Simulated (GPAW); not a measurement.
A run of GPAW 26.7.0 is set up as follows.

The input run.py:

```python
from ase import Atoms
from ase.calculators.mixing import SumCalculator
from ase.filters import FrechetCellFilter
from ase.io import write
from ase.optimize import BFGS
from dftd3.ase import DFTD3
from gpaw import GPAW, PW, setup_paths

setup_paths.insert(0, '.')

atoms = Atoms(['Ta', 'Ta', 'N', 'C'],
              cell=[[3.146767, 0.0, 0.0],
                    [0.0, 3.146767, 0.0],
                    [0.0, 0.0, 4.4577]],
              scaled_positions=[[0.5, 0.5, 0.5],
                                [0.0, 0.0, 0.0],
                                [0.5, 0.5, 0.0],
                                [0.0, 0.0, 0.5]],
              pbc=True)

calc = GPAW(mode=PW(800),
            xc='PBEsol',
            kpts={'size': (6, 6, 5), 'gamma': True},
            occupations={'name': 'fermi-dirac', 'width': 0.05},
            nbands=33,
            convergence={'density': 1e-05, 'forces': 0.0001},
            maxiter=150,
            txt='gpaw.txt')
atoms.calc = SumCalculator([calc, DFTD3(method='pbesol', damping='d3bj')])
opt = BFGS(FrechetCellFilter(atoms), trajectory='relax.traj', logfile='-')
done = opt.run(fmax=0.02, steps=60)
calc.write('gs.gpw')
write('result.traj', atoms)
print('Converged:', done)
print('Cell:', atoms.cell.cellpar().round(4))
print('Volume:', round(atoms.get_volume(), 4))
print(atoms.get_scaled_positions().round(5))
```

Potentials or basis: PAW data sets generated in the run's folder for this functional, pw.

Launch:

```console
$ gpaw-setup -f PBEsol C N Ta
$ OMP_NUM_THREADS=1 python run.py
```

Question: Predict the relaxed cell.

Answer: a = 3.092 Å, b = 3.092 Å, c = 4.391 Å, α = 90.00°, β = 90.00°, γ = 90.00°.

Question: What does it give for the space group after relaxing (to 0.05 Å)?

Answer: P4/mmm (No. 123).

Final structure:
```
Ta N C
1.0
     3.09240    0.00000    0.00000
     0.00000    3.09240    0.00000
     0.00000    0.00000    4.39117
Ta N C
2 1 1
Cartesian
  1.5462 1.5462 2.1956
  0.0000 0.0000 0.0000
  1.5462 1.5462 0.0000
  0.0000 0.0000 2.1956
```

Caveat: the real-space grid changes only in steps as the cell moves. Spin-orbit coupling is left out, which matters for the levels of Ta.

Run time: the PBEsol+D3(BJ) cell relaxation behind this (4 atoms in its input) took 3 min of wall time on one thread of Intel Xeon Platinum 8259CL (Skylake/Cascade Lake). The host was shared, so the time is rough.
